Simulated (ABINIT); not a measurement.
# Zn (P6_3/mmc) in ABINIT: positron lifetime with PBEsol

Aim: the positron lifetime of Zn with PBEsol.

All numbers are computed with ABINIT 10.8.3 (patched build); they aren't measurements. Logs are shortened: lines on timing, memory, paths and dates and some standing lists are left out, and cuts for length are marked. The log counts tension as positive stress, the text compression.

### Step 1. The crystal as given

The structure is hexagonal, space group P6_3/mmc (No. 194). Conventional cell: a = 2.670 Å, b = 2.670 Å, c = 4.966 Å, α = 90.00°, β = 90.00°, γ = 120.00°. Around Zn (site symmetry -6m2) lie 12 Zn at 2.67 to 2.92 Å.

### Step 2. Positron lifetime, PBEsol

run.abi

```
# Datasets
ndtset 2

# Pseudopotentials
pp_dirpath "./"
pseudos "Zn.GGA_PBE-JTH.xml"

# Structure
acell 3*1.0
rprim
     5.0455687528     0.0000000000     0.0000000000
    -2.5227843764     4.3695907164     0.0000000000
     0.0000000000     0.0000000000     9.3843799349
ntypat 1
znucl 30
natom 2
typat 1 1
xred
            2/3            1/3            3/4
            1/3            2/3            1/4

# Plane-wave basis
ecut 16.0
pawecutdg 32.0

# Exchange and correlation
ixc -116133

# SCF cycle
nstep 80

# Output
iomode 3
prteig 0
prtebands 0
prtwf 0

# Dataset 1: electrons
kptopt1 1
ngkpt1 8 8 4
nshiftk1 1
shiftk1 0.0 0.0 0.0
nband1 16
occopt1 3
tsmear1 0.2 eV
tolvrs1 1.0e-10
prtden1 1

# Dataset 2: positron in the electrons' density
positron2 1
ixcpositron2 1
getden2 1
kptopt2 0
nkpt2 1
kpt2 0.0 0.0 0.0
nband2 1
occopt2 2
occ2 1.0
posocc2 1.0
toldfe2 1.0e-7
nline2 10
nnsclo2 2
optforces2 0
optstress2 0
prtden2 0
```

Potentials or basis: JTH PAW PBE v2.0.

Command:

```
> abinit run.abi > log 2>&1
```

run.abo:

```text
.Version 10.8.3 of ABINIT
 DATASET    1 : space group P6_3/m m c (#194); Bravais hP (primitive hexag.)
================================================================================
 Values of the parameters that define the memory need for DATASET  1.
     intxc =       0    ionmov =       0      iscf =      17    lmnmax =      18
     lnmax =       6     mgfft =      36  mpssoang =       3    mqgrid =    3001
     natom =       2  nloc_mem =       2    nspden =       1   nspinor =       1
    nsppol =       1      nsym =      24    n1xccc =       1    ntypat =       1
    occopt =       3   xclevel =       2
       mpw =         649          nfft =       14400          nkpt =          30
 PAW method is used; the additional fine FFT grid is defined by:
   mgfftf=        48    nfftf =     34992
================================================================================
================================================================================

 DATASET    2 : space group P6_3/m m c (#194); Bravais hP (primitive hexag.)
================================================================================
 Values of the parameters that define the memory need for DATASET  2.
     intxc =       0    ionmov =       0      iscf =      17    lmnmax =      18
     lnmax =       6     mgfft =      36  mpssoang =       3    mqgrid =    3001
     natom =       2  nloc_mem =       2    nspden =       1   nspinor =       1
    nsppol =       1      nsym =      24    n1xccc =       1    ntypat =       1
    occopt =       2   xclevel =       2
       mpw =         330          nfft =       14400          nkpt =           1
 PAW method is used; the additional fine FFT grid is defined by:
   mgfftf=        48    nfftf =     34992
================================================================================
================================================================================

--------------------------------------------------------------------------------
------------- Echo of variables that govern the present computation ------------
--------------------------------------------------------------------------------
 -outvars: echo values of preprocessed input variables --------
            acell      1.0000000000E+00  1.0000000000E+00  1.0000000000E+00 Bohr
              amu      6.53900000E+01
             ecut      1.60000000E+01 Hartree
           getden1          0
           getden2          1
              ixc     -116133
           jdtset        1    2
           kptopt1          1
           kptopt2          0
         kptrlatt        8    0    0      0    8    0      0    0    4
          kptrlen1     3.75375197E+01
          kptrlen2     3.00000000E+01
            natom           2
            nband1         16
            nband2          1
           ndtset           2
            ngfft          20      20      36
          ngfftdg          27      27      48
             nkpt1         30
             nkpt2          1
            nline1          4
            nline2         10
[... 380 lines left out ...]
   Valence contribution to ann.rate          (ns-1) =  5.97791804E+00
   Core    contribution to ann.rate with IPM (ns-1) =  5.66012839E-01
   Valence contribution to ann.rate with IPM (ns-1) =  6.02480060E+00

 Annihilation rate PAW decomposition:
   Plane-wave contribution to ann.rate          (ns-1) =  5.93288757E+00
   Plane-wave valence contribution to ann.rate  (ns-1) =  5.85564725E+00
   On-site core contribution to ann.rate        (ns-1) =  6.66520453E-01
   On-site valence contribution to ann.rate     (ns-1) =  1.22270797E-01
   Plane-wave contribution to ann.rate with IPM (ns-1) =  5.90265383E+00
   Plane-wave core contrb. to ann.rate with IPM (ns-1) =  2.48972898E-02

      (*) IPM=Independent particle Model

================================================================================

 ----iterations are completed or convergence reached----

 Mean square residual over all n,k,spin=   16.362E-13; max=  16.362E-13
 reduced coordinates (array xred) for    2 atoms
       0.666666666667      0.333333333333      0.750000000000
       0.333333333333      0.666666666667      0.250000000000
 rms dE/dt=  0.0000E+00; max dE/dt=  0.0000E+00; dE/dt below (all hartree)
    1       0.000000000000      0.000000000000      0.000000000000
    2       0.000000000000      0.000000000000      0.000000000000

 cartesian coordinates (angstrom) at end:
    1      1.33499999910734     0.77076260884117     3.72449999747660
    2     -0.00000000000000     1.54152521768234     1.24149999915887
 length scales=  1.000000000000  1.000000000000  1.000000000000 bohr
              =  0.529177210544  0.529177210544  0.529177210544 angstroms
 Fermi (or HOMO) energy (hartree) =  -0.46393   Average Vxc (hartree)=  -0.33614
 Eigenvalues (hartree) for nkpt=   1  k points:
 kpt#   1, nband=  1, wtk=  1.00000, kpt=  0.0000  0.0000  0.0000 (reduced coord)
  -0.46393

--- !EnergyTerms
iteration_state     : {dtset: 2, }
comment             : Components of total free energy in Hartree
kinetic             :  1.34140195611468E-01
local_psp           : -9.60168695679339E-01
PAW spherical_terms :  1.08689183988259E-01
positronic          : -7.17339316079598E-01
electronic          : -1.28597852833978E+02
electron_positron_interaction:  2.52504593633655E-01
total_energy        : -1.29062687556424E+02
total_energy_eV     : -3.51197464104223E+03
...

--- !EnergyTermsDC
iteration_state     : {dtset: 2, }
comment             : '"Double-counting" decomposition of free energy'
band_energy         : -4.63934655182658E-01
PAW spherical_terms :  0.00000000000000E+00
electron_positron_dc: -2.52504593633331E-01
positronic          : -7.16439248815983E-01
electronic          : -1.28597852833978E+02
electron_positron_interaction:  2.52504593633655E-01
total_energy_dc     : -1.29061787489161E+02
total_energy_dc_eV  : -3.51195014896427E+03
...

== END DATASET(S) ==============================================================
================================================================================

 -outvars: echo values of variables after computation  --------
            acell      1.0000000000E+00  1.0000000000E+00  1.0000000000E+00 Bohr
           etotal1    -1.2859785283E+02
           etotal2    -1.2906178749E+02
            fcart1    -3.3354084483E-29  1.1554193793E-29 -0.0000000000E+00
                       3.3354084483E-29 -1.1554193793E-29 -0.0000000000E+00
            fcart2     9.9999999999E+99  9.9999999999E+99  9.9999999999E+99
                       9.9999999999E+99  9.9999999999E+99  9.9999999999E+99
            rprim      5.0455687528E+00  0.0000000000E+00  0.0000000000E+00
                      -2.5227843764E+00  4.3695907164E+00  0.0000000000E+00
                       0.0000000000E+00  0.0000000000E+00  9.3843799349E+00
           strten1     1.8645266583E-04  1.8645266611E-04  2.6798619378E-04
                       0.0000000000E+00  0.0000000000E+00  0.0000000000E+00
           strten2     9.9999999999E+99  9.9999999999E+99  9.9999999999E+99
                       9.9999999999E+99  9.9999999999E+99  9.9999999999E+99
           xangst      1.3349999991E+00  7.7076260884E-01  3.7244999975E+00
                      -1.8691095525E-17  1.5415252177E+00  1.2414999992E+00
             xred      6.6666666667E-01  3.3333333333E-01  7.5000000000E-01
                       3.3333333333E-01  6.6666666667E-01  2.5000000000E-01
 Calculation completed.
```

Run time: 9.5 s. Hardware: 1 thread of AMD EPYC 9R45 (Zen 5), shared host; peak memory 0.08 GiB.

What came out:

```
Free energy                                               : -3499.3258 eV
Band gap on the k mesh                                    : none (metal or under the smearing width)
Positron lifetime, one positron a cell                    : 163 ps
Positron lifetime, core in the independent-particle model : 152 ps
Positron lifetime                                         : 149 ps
```

Caveat: the PAW basis is incomplete for the positron.
